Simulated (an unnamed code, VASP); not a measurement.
# V4GaS8 in two plane-wave programs, part 3 of 3

Wanted: the spread between two codes on one cell, functional and k mesh. The cell is taken from a series of runs on this material, whose earlier steps may have relaxed, scaled, displaced or heated it; both programs get it as it stands.

VASP 6.6.1 and the unnamed code.

So far: Starting point; the unnamed code: relaxation of cell and atoms, r2SCAN with rVV10; VASP: relaxation of cell and atoms, r2SCAN with rVV10.

### 3. VASP: relaxation of cell and atoms, r2SCAN with rVV10 (continued)

Level of this step: r2SCAN with rVV10, spin-polarised from a ferromagnetic start; plane waves and PAW (V_sv, Ga_d, S) (VASP).

Numbers of over 12 decimals in the logs are rounded to 6 here.

OUTCAR, selected parts (step 3):

```text
ion  position               nearest neighbor table
   1  0.606  0.606  0.606-   7 2.30   8 2.30   9 2.30  11 2.53  13 2.53  12 2.53   2 2.90   3 2.90
                             4 2.90
   2  0.182  0.606  0.606-   6 2.30   8 2.30   9 2.30  10 2.53  12 2.53  13 2.53   1 2.90   3 2.90
                             4 2.90
   3  0.606  0.606  0.182-   6 2.30   7 2.30   9 2.30  10 2.53  11 2.53  13 2.53   1 2.90   2 2.90
                             4 2.90
   4  0.606  0.182  0.606-   6 2.30   7 2.30   8 2.30  10 2.53  11 2.53  12 2.53   1 2.90   2 2.90
                             3 2.90
   5  0.000  0.000  0.000-  11 2.27  12 2.27  13 2.27  10 2.27
   6  0.371  0.371  0.371-   2 2.30   4 2.30   3 2.30
   7  0.888  0.371  0.371-   1 2.30   3 2.30   4 2.30
   8  0.371  0.371  0.888-   1 2.30   2 2.30   4 2.30
   9  0.371  0.888  0.371-   1 2.30   2 2.30   3 2.30
  10  0.864  0.864  0.864-   5 2.27   3 2.53   4 2.53   2 2.53
  11  0.407  0.864  0.864-   5 2.27   1 2.53   4 2.53   3 2.53
  12  0.864  0.864  0.407-   5 2.27   1 2.53   4 2.53   2 2.53
  13  0.864  0.407  0.864-   5 2.27   1 2.53   3 2.53   2 2.53

  LATTYP: Found a face centered cubic cell.
 ALAT       =     9.6610000000

 Subroutine GETGRP returns: Found 24 space group operations
 (whereof 24 operations were pure point group operations)

The static configuration has the point symmetry T_d .

 Found     16 irreducible k-points:

   k-points           NKPTS =     16   k-points in BZ     NKDIM =     16   number of bands    NBANDS=     79

   dimension x,y,z NGX =    54 NGY =   54 NGZ =   54
   dimension x,y,z NGXF=   108 NGYF=  108 NGZF=  108

   ENCUT  =  550.0 eV  40.42 Ry    6.36 a.u.  13.06 13.06 13.06*2*pi/ulx,y,z

   NELECT =     113.0000    total number of electrons

 k-points in reciprocal lattice and weights: Automatic mesh
   0.00000000  0.00000000  0.00000000       0.005
   0.16666667  0.00000000  0.00000000       0.037
   0.33333333  0.00000000  0.00000000       0.037
   0.50000000  0.00000000  0.00000000       0.019
   0.16666667  0.16666667  0.00000000       0.028
   0.33333333  0.16666667  0.00000000       0.111
   0.50000000  0.16666667  0.00000000       0.111
  -0.33333333  0.16666667  0.00000000       0.111
  -0.16666667  0.16666667  0.00000000       0.056
[...]
-0.33333333  0.33333333  0.16666667       0.111
  -0.33333333  0.50000000  0.16666667       0.056

 average (electrostatic) potential at core
       1 -79.2741       2 -79.2741       3 -79.2741       4 -79.2741       5 -68.9236
       6 -88.2043       7 -88.2043       8 -88.2043       9 -88.2043      10 -88.1585
      11 -88.1585      12 -88.1585      13 -88.1585

 E-fermi :   6.6499

 spin component 1
 k-point     1 :       0.0000    0.0000    0.0000
  band No.  band energies     occupation
    ...
     55       5.2950      1.00000
     56       5.2950      1.00000
     57       5.7108      1.00000
     58       5.7108      1.00000
     59       5.7108      1.00000
     60       7.1299      0.00000
     61       7.1299      0.00000
     62       7.1299      0.00000
     63       7.5289      0.00000
     64       7.5289      0.00000
    ...

 k-point     2 :       0.1667    0.0000    0.0000
  band No.  band energies     occupation
    ...
     55       5.2295      1.00000
     56       5.2295      1.00000
     57       5.7592      1.00000
     58       5.7592      1.00000
     59       5.8229      1.00000
     60       7.1023      0.00000
     61       7.1023      0.00000
     62       7.1492      0.00000
     63       7.3943      0.00000
     64       7.5885      0.00000
    ...

 k-point     3 :       0.3333    0.0000    0.0000
  band No.  band energies     occupation
    ...
     55       5.2657      1.00000
     56       5.2657      1.00000
     57       5.7786      1.00000
     58       5.7786      1.00000
     59       5.8646      1.00000
     60       7.0995      0.00000
     61       7.0995      0.00000
     62       7.1970      0.00000
     63       7.2877      0.00000
     64       7.6969      0.00000
    ...

 k-point     4 :       0.5000    0.0000    0.0000
  band No.  band energies     occupation
    ...
     55       5.3061      1.00000
     56       5.3062      1.00000
     57       5.7668      1.00000
     58       5.7668      1.00000
     59       5.8526      1.00000
     60       7.1210      0.00000
     61       7.1210      0.00000
     62       7.2275      0.00000
     63       7.2623      0.00000
     64       7.7434      0.00000
    ...

 k-point     5 :       0.1667    0.1667    0.0000
  band No.  band energies     occupation
    ...
     55       5.0975      1.00000
     56       5.1422      1.00000
     57       5.6750      1.00000
     58       5.8493      1.00000
     59       5.8493      1.00000
     60       7.1116      0.00000
     61       7.1116      0.00000
     62       7.1323      0.00000
     63       7.3918      0.00000
     64       7.6195      0.00000
    ...

 k-point     6 :       0.3333    0.1667    0.0000
  band No.  band energies     occupation
    ...
     55       5.2348      1.00000
     56       5.2538      1.00000
     57       5.6690      1.00000
     58       5.8738      1.00000
     59       5.8971      1.00000
     60       7.1003      0.00000
     61       7.1073      0.00000
     62       7.1785      0.00000
     63       7.3550      0.00000
     64       7.7081      0.00000
    ...

  Total        0.0404370      0.0404370      0.0404370     -0.0000000     -0.0000000      0.0000000
  in kB        0.2875201      0.2875201      0.2875201     -0.0000000     -0.0000000      0.0000000
  external PRESSURE =       0.2875201 kB  Pullay stress =       0.0000000 kB

  energy-cutoff  :      550.00
  volume of cell :      225.33
      direct lattice vectors                 reciprocal lattice vectors
     0.000000000  4.829812229  4.829812229    -0.103523693  0.103523693  0.103523693
     4.829812229  0.000000000  4.829812229     0.103523693 -0.103523693  0.103523693
     4.829812229  4.829812229 -0.000000000     0.103523693  0.103523693 -0.103523693

 POSITION                                       TOTAL-FORCE (eV/Angst)
 -----------------------------------------------------------------------------------
      5.85537      5.85537      5.85537        -0.001063     -0.001063     -0.001063
      5.85537      3.80425      3.80425        -0.001063      0.001063      0.001063
      3.80425      3.80425      5.85537         0.001063      0.001063     -0.001063
      3.80425      5.85537      3.80425         0.001063     -0.001063      0.001063
      4.82981      4.82981      9.65962        -0.000000     -0.000000      0.000000
      3.58055      3.58055      3.58055         0.000934      0.000934      0.000934
      3.58055      6.07907      6.07907         0.000934     -0.000934     -0.000934
      6.07907      6.07907      3.58055        -0.000934     -0.000934      0.000934
      6.07907      3.58055      6.07907        -0.000934      0.000934     -0.000934
      8.34794      8.34794      8.34794         0.000426      0.000426      0.000426
      8.34794      6.14149      6.14149         0.000426     -0.000426     -0.000426
      6.14149      6.14149      8.34794        -0.000426     -0.000426      0.000426
      6.14149      8.34794      6.14149        -0.000426      0.000426     -0.000426
 -----------------------------------------------------------------------------------
    total drift:                                0.000000      0.000000      0.000000

  FREE ENERGIE OF THE ION-ELECTRON SYSTEM (eV)
  ---------------------------------------------------
  free  energy   TOTEN  =      -144.2512319323 eV

  energy  without entropy=     -144.2399464853  energy(sigma->0) =     -144.24558921

 reached required accuracy - stopping structural energy minimisation

 total charge
# of ion       s       p       d       tot
------------------------------------------
    1        2.236   6.229   3.009  11.474
    2        2.236   6.229   3.009  11.474
    3        2.236   6.229   3.009  11.474
    4        2.236   6.229   3.009  11.474
    5        0.809   0.799  10.068  11.677
    6        1.352   2.396   0.000   3.749
    7        1.352   2.396   0.000   3.749
    8        1.352   2.396   0.000   3.749
    9        1.352   2.396   0.000   3.749
   10        1.319   2.440   0.000   3.758
   11        1.319   2.440   0.000   3.758
   12        1.319   2.440   0.000   3.758
   13        1.319   2.440   0.000   3.758
--------------------------------------------------
tot         20.437  45.058  22.105  87.600

 magnetization (x)
# of ion       s       p       d       tot
------------------------------------------
    1        0.018   0.016   1.273   1.306
    2        0.018   0.016   1.273   1.306
    3        0.018   0.016   1.273   1.306
    4        0.018   0.016   1.273   1.306
    5       -0.002   0.013  -0.002   0.010
    6       -0.004  -0.105   0.000  -0.109
    7       -0.004  -0.105   0.000  -0.109
    8       -0.004  -0.105   0.000  -0.109
    9       -0.004  -0.105   0.000  -0.109
   10       -0.005  -0.048   0.000  -0.052
   11       -0.005  -0.048   0.000  -0.052
   12       -0.005  -0.048   0.000  -0.052
   13       -0.005  -0.048   0.000  -0.052
--------------------------------------------------
tot          0.034  -0.534   5.089   4.588

[... 6 further parts left out ...]
```

CONTCAR:

```
V4GaS8
   1.00000000000000
     0.0000000000000000    4.8298122291245731    4.8298122291245731
     4.8298122291245731    0.0000000000000000    4.8298122291245731
     4.8298122291245731    4.8298122291245731   -0.0000000000000000
  V               Ga              S
     4     1     8
Direct
     0.6061696742266075    0.6061696742266075    0.6061696742266075
     0.1814909773201847    0.6061696742266075    0.6061696742266075
     0.6061696742266075    0.6061696742266075    0.1814909773201847
     0.6061696742266075    0.1814909773201847    0.6061696742266075
     1.0000000000000000    1.0000000000000000    0.0000000000000000
     0.3706721954231967    0.3706721954231967    0.3706721954231967
     0.8879834138304118    0.3706721954231967    0.3706721954231967
     0.3706721954231967    0.3706721954231967    0.8879834138304118
     0.3706721954231967    0.8879834138304118    0.3706721954231967
     0.8642097804957283    0.8642097804957283    0.8642097804957283
     0.4073706585128080    0.8642097804957283    0.8642097804957283
     0.8642097804957283    0.8642097804957283    0.4073706585128080
     0.8642097804957283    0.4073706585128080    0.8642097804957283
```

The magnetic state follows from one typed start and may not be the lowest. The PAW data sets were made with PBE, which is usual practice but a small mismatch for other functionals. The run keeps the 24 symmetry operations of its start, so it cannot find a distortion of lower symmetry.

### 4. Comparison

Known differences besides the potentials themselves: VASP starts from the moments at which the unnamed code ended; VASP keeps PBE cores, the unnamed code makes them for the functional; the cutoff is 500 eV in the unnamed code and 550 eV in VASP; the unnamed code adds a Pulay correction to the stress that steers its cell, VASP none; site moments are counted in spheres of each program's own size. Total energies have different zeros and are not compared.

Compared:

```csv
quantity,unnamed code,VASP,difference
volume (Å³),225.30,225.33,-0.01 %
"edge a after relaxation, in the typed setting (Å)",6.830,6.830,+0.00 %
total moment (μB),5.00,5.00,0.00
moment on V1 (μB),1.15,1.31,-0.16
moment on V2 (μB),1.15,1.31,-0.16
moment on V3 (μB),1.15,1.31,-0.16
moment on V4 (μB),1.15,1.31,-0.16
moment on S6 (μB),-0.09,-0.11,+0.02
moment on S7 (μB),-0.09,-0.11,+0.02
moment on S8 (μB),-0.09,-0.11,+0.02
moment on S9 (μB),-0.09,-0.11,+0.02
```

### 5. What came out

```json
{
  "difference in volume (relaxation of cell and atoms, r2SCAN with rVV10)": "-0.013 %"
}
```

What this shows: The difference in volume is -0.013 % (relaxation of cell and atoms, r2SCAN with rVV10), within the 1.2 % picked in this series as the mark of a large difference, as far as the stopping tolerances let one tell. How closely two codes agree says nothing of how well the functional describes the real material.

What the underlying runs cost (cell relaxation, r2SCAN+rVV10, spin-polarised, V4GaS8, 13 atoms, k-mesh 6×6×6), on shared hosts:

| program | cutoff | hardware | wall time |
| --- | --- | --- | --- |
| VASP | 550 eV | 4 MPI ranks of Intel Xeon 6975P-C (Granite Rapids) | not given |
| unnamed code | 500 eV | 4 threads of Arm Neoverse V2 | 2.5 min |

[Lines on the potential files, build, host, timing and source positions are cut from VASP's logs without a mark.]

[Logs are printed without paths, hosts, clocks, repeated set-up lines and the standing remarks that a program may print on its own settings, such as how far it seeks lower states.]

[Hosts, paths, dates, database ids (printed as entryN), source tags and the programs' standing remarks are cut or masked in the printed files.]

[VASP runs that did not converge can be left out without a line of their own.]
